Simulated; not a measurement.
The following input was run with an electronic-structure code.

```yaml
crystal:
  lattice:
    - [2.8175474989, 1.1451936552, 8.2226281728]
    - [-1.8474980195, 1.0666560113, 7.9510282513]
    - [0.4170091449, -3.0126448456, 8.2226241893]
  atoms:
    - { symbol: Tl, position: [-0.0095733316, 0.0174024403, -0.0095733316] }
    - { symbol: Bi, position: [0.5271037114, 0.4602848426, 0.5271037114] }
    - { symbol: Te, position: [0.726186663, 0.7936913791, 0.726186663] }
    - { symbol: Te, position: [0.2562829572, 0.2286213381, 0.2562829572] }
basis:
  ecutwfc: 420
kpoints:
  mp_grid: { grid: [9, 9, 9] }
hamiltonian:
  xc: pbesol
scf:
  occupations: { method: gaussian, width: 0.05 }
output:
  forces: true
  stress: true
  eigenvalues: true
```

Launched with
```bash
dft run input.yaml --threads 1 --pin off --max-ram 1331MiB --backend cpu --events-out ev --progress --plain --runs-dir out
```

Computed with DFT PBEsol, scalar-relativistic, plane waves, PAW.

Abridged output:

```
Warning: crystal.lattice, of which some number shows no typed digit to judge by, misses the space group found at crystal.symmetry.tolerance 1.0e-5 by more than rounding, which is why this is a warning: the operation that it misses by the most changes a squared length by the fraction 7.34e-6, and from 1e-6 on that is taken for a strain and not for rounding. The run uses the lattice that is a stretch of the typed one, with no rotation, onto the one that keeps every operation to a double's rounding (on a very oblique basis the stretch itself rounds by more); the deck's lattice vector that moved farthest moved by 1.05e-5 Å. To run the lattice as typed, set crystal.symmetry.tolerance under 7.34e- ...
Pseudopotentials: kind: paw
Pseudopotential: Tl, paw, valence charge 13, recommended cutoff 420 eV (normal)
Pseudopotential: Bi, paw, valence charge 15, recommended cutoff 420 eV (normal)
Pseudopotential: Te, paw, valence charge 16, recommended cutoff 420 eV (normal)
Functional definition: PBEsol
Crystal: 4 atoms, lattice volume = 155.505 Å³
Basis set: ecut = 420 eV, 3031 PW (Γ), FFT grids on a1−a2, a2−a3, a2, exchange–correlation on 64×64×120 points (8 copies of the dense FFT grid, shifted against one another)
Bands: 36, of which v1, the nominal top of the filled ones, is band 30 counted from 1 (29 counted from 0)
Symmetry: 2 space group operations
Space group: Cm (ITA 8), of the structure as read, at distance tolerance 5.4e-5 Å
k-points: 205 of 729 (time reversal used)
Initial density: superposition of atomic densities (neutral atoms: chi_scale 0, normalization atom), corrected by the library's trained network
Initial wavefunctions: pseudopotential atomic-orbital guess
Functional: x = pbesol(κ = 0.804, μ = 0.12345679), c = pbesol(β = 0.046)
SCF iter   1: F=—  HF=-37340.886385 eV  |F-HF|=—  |Δ(HF+E_count)|=         —  Δρ=2.21e-3  dr2=9.82e-3  ethr=1.77e-3  ⟨swp⟩=8.2  Hψ=32090  notcnv=0
SCF iter   2: F=—  HF=-37340.879874 eV  |F-HF|=—  |Δ(HF+E_count)|=   6.51e-3  Δρ=1.20e-3  dr2=2.48e-3  ethr=1.64e-5  ⟨swp⟩=2.0  Hψ=12820  notcnv=0  defer=11
SCF iter   3: F=—  HF=-37340.879601 eV  |F-HF|=—  |Δ(HF+E_count)|=   2.73e-4  Δρ=3.00e-4  dr2=2.42e-4  ethr=4.14e-6  ⟨swp⟩=2.1  Hψ=12852  notcnv=0
automatic band count: iteration 3 solves 35 bands in place of 36: the levels show a gap, and the empty bands left out lie too high to hold charge; the band table lists the bands solved (type scf.n_extra_bands for more)
SCF iter   4: F=—  HF=-37340.879571 eV  |F-HF|=—  |Δ(HF+E_count)|=   3.07e-5  Δρ=1.22e-4  dr2=4.16e-5  ethr=4.03e-7  ⟨swp⟩=2.0  Hψ=13241  notcnv=0
SCF iter   5: F=—  HF=-37340.879592 eV  |F-HF|=—  |Δ(HF+E_count)|=   2.13e-5  Δρ=6.15e-5  dr2=1.77e-5  ethr=6.94e-8  ⟨swp⟩=2.0  Hψ=12225  notcnv=0
SCF iter   6: F=—  HF=-37340.879591 eV  |F-HF|=—  |Δ(HF+E_count)|=   7.78e-7  Δρ=1.77e-5  dr2=9.38e-7  ethr=2.95e-8  ⟨swp⟩=2.8  Hψ=11489  notcnv=0
SCF iter   7: F=—  HF=-37340.879592 eV  |F-HF|=—  |Δ(HF+E_count)|=   7.84e-7  Δρ=5.31e-6  dr2=1.15e-7  ethr=1.56e-9  ⟨swp⟩=2.0  Hψ=10174  notcnv=0
SCF iter   8: F=-37340.879592 eV  HF=-37340.879592 eV  |F-HF|=1.94e-9  |Δ(HF+E_count)|=   2.06e-8  Δρ=2.04e-6  dr2=1.51e-8  ethr=1.67e-10  ⟨swp⟩=7.7  Hψ=30162  notcnv=0
SCF 1 converged in 8 iterations: F = -37340.879592 eV  dr2 = 1.51e-8
SCF converged after 8 iterations
Free energy (F): -37340.879592 eV
Harris-Foulkes:  -37340.879592 eV  (|F-HF|=1.94e-9)
Internal energy: -37340.879474 eV  (E = F + TS)
E sigma→0 (E₀):  -37340.879533 eV
Entropy (-TS):   -0.000118 eV (-0.029 meV/atom)
Fermi energy:    6.913068 eV
--- Per-component energies (eV) ---
  E_band       = -752.468007
  E_kinetic    = 991.200915
  E_local      = -5548.381853  (includes V_loc(G=0)·N_el)
  E_nonlocal   = 266.920742
  E_hartree    = 2674.489250
  E_xc         = -623.389803
  E_vxc        = -491.136685  (∫ρ·V_xc dr)
  E_paw        = -29695.202960  (= ΣΔE_a)
  E_vpaw       = -1320.051095  (= ΣTr[D̂ρ^β])
  E_aug_tail   = -0.000814  (compensation charges beyond the density's cutoff)
  E_ewald      = -5407.392600
  E_core_change = 0.877648  (= ΣΔE_core)
  E_smearing   = -0.000118  (= −TS)
--- Forces (eV/Å), atoms counted from 1 ---
  atom   1  Tl     0.08777185    -0.05067511     0.21619052
  atom   2  Bi     0.27307907    -0.15766228     0.13606365
  atom   3  Te     0.30963403    -0.17876731     0.28376509
  atom   4  Te    -0.67048453     0.38710446    -0.63600676
--- Stress (GPa, compression-positive) ---
       -1.796530      -2.138919      -3.817139
       -2.138919      -4.266342       2.203826
       -3.817139       2.203826      -3.778410
  P = ⅓ Tr σ = -3.2804 GPa (-32.804 kbar)
--- Band table (eV; the first three rows and the last of 205) ---
  k-point 0: bands = ["-29.6542", "-29.6539", "-29.6093", "-29.6088", "-29.5974", "-29.2367", "-29.2250", "-29.2000", "-29.1707", "-29.1676", "-16.4154", "-16.4097", "-16.3675", "-16.3666", "-16.3647", "-5.4335", "-4.0101", "-3.9963", "-3.9618", "-3.9511", "-3.9510", "-3.6912", "-2.5040", "1.7448", "4.4374", "5.4117", "5.4351", "6.1303", "6.3590", "6.7143", "7.0453", "7.1855", "8.4718", "10.2966", "10.6133"]
  k-point 1: bands = ["-29.6542", "-29.6539", "-29.6093", "-29.6087", "-29.5974", "-29.2367", "-29.2250", "-29.2000", "-29.1706", "-29.1675", "-16.4151", "-16.4097", "-16.3675", "-16.3665", "-16.3646", "-5.3667", "-4.0576", "-4.0003", "-3.9592", "-3.9574", "-3.9498", "-3.6061", "-2.5150", "1.6537", "4.4166", "4.8821", "5.3194", "5.9429", "6.1994", "6.5706", "7.2167", "7.7161", "8.7831", "10.0694", "10.3838"]
  k-point 2: bands = ["-29.6542", "-29.6539", "-29.6092", "-29.6087", "-29.5974", "-29.2367", "-29.2249", "-29.2000", "-29.1706", "-29.1675", "-16.4144", "-16.4098", "-16.3677", "-16.3665", "-16.3641", "-5.1778", "-4.1484", "-3.9947", "-3.9626", "-3.9531", "-3.9445", "-3.4584", "-2.5594", "1.4687", "3.9471", "4.3635", "5.0725", "5.7426", "5.9692", "6.3069", "7.5023", "7.6930", "9.3536", "10.2327", "10.6374"]
  k-point 204: bands = ["-29.6540", "-29.6540", "-29.6091", "-29.6084", "-29.5975", "-29.2368", "-29.2247", "-29.1999", "-29.1703", "-29.1676", "-16.4167", "-16.4065", "-16.3705", "-16.3654", "-16.3616", "-4.3899", "-4.2743", "-3.9806", "-3.9730", "-3.9307", "-3.9289", "-3.4226", "-2.9031", "1.2000", "2.8240", "3.8249", "4.1625", "5.6455", "5.9265", "6.3058", "7.3253", "7.7489", "8.8770", "10.1145", "11.3595"]
```

The calculation finished and met its thresholds.

Spin–orbit coupling is left out, which can shift energies with elements as heavy as these.

The PBEsol single point behind this (4 atoms in its input) took 1.7 min (wall time) on one thread (processor not recorded). The program was a development build.
